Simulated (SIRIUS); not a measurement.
## TiSe2 under changes of volume

One of the cells (21.671 Å³/atom); the others are scaled copies at fixed shape and fractional positions:

```
Se Ti
1.0
     3.53600    0.00000    0.00000
    -1.76800    3.06227    0.00000
     0.00000    0.00000    6.00400
Se Ti
2 1
Direct
  0.66667 0.33333 0.74480
  0.33333 0.66667 0.25520
  0.00000 0.00000 0.00000
```

* Program: SIRIUS 7.12.0
* Functional: PBEsol
* Potentials or basis: PseudoDojo 0.4.1 PBEsol standard (scalar relativistic)
* Cutoff: 1177 eV
* Density cutoff: 4707 eV
* k mesh: 9 × 9 × 5
* Occupations: fermi-dirac, width 0.05 eV
* Spin: no spin polarisation

```tsv
volume (Å³/atom)	energy over the lowest point (meV/atom)	pressure (GPa)	largest force (eV/Å)
20.371	6.39	3.2	0.560
20.804	0.57	1.1	0.325
21.237	0.00	-0.7	0.107
21.671	?	?	?
22.104	12.59	-3.8	0.287
22.538	24.83	-5.2	0.464
22.971	40.51	-6.4	0.629
```

Problem. What does the run at 21.671 Å³/atom give?

Solution. Energy over the lowest point 4.17 meV/atom; pressure -2.3 GPa; largest force 0.097 eV/Å.

Worked out: A Birch-Murnaghan fit of order 3 (a polynomial in V^(-2/3)) to the other rows has its minimum at 21.07 Å³/atom with B0 = V·E''(V) = 89 GPa and B' = 4.2 at fixed shape and positions, which overstates the stiffness. It gives 4.17 meV/atom at 21.671 Å³/atom, against the run's 4.17, and -dE/dV = -2.4 GPa, against -2.3.

Energies are extrapolated to zero smearing.

Caveats: this functional lacks dispersion, which binds the layers, so the pressure and a relaxed spacing across them are unreliable.

Time and hardware: 7 timed runs behind this (PBEsol single point; inputs of 3 atoms) took 42 to 56 s of wall time each (median 48 s), on 4 threads of Intel Xeon 6975P-C (Granite Rapids). The hosts were shared with other jobs, which can slow a run.
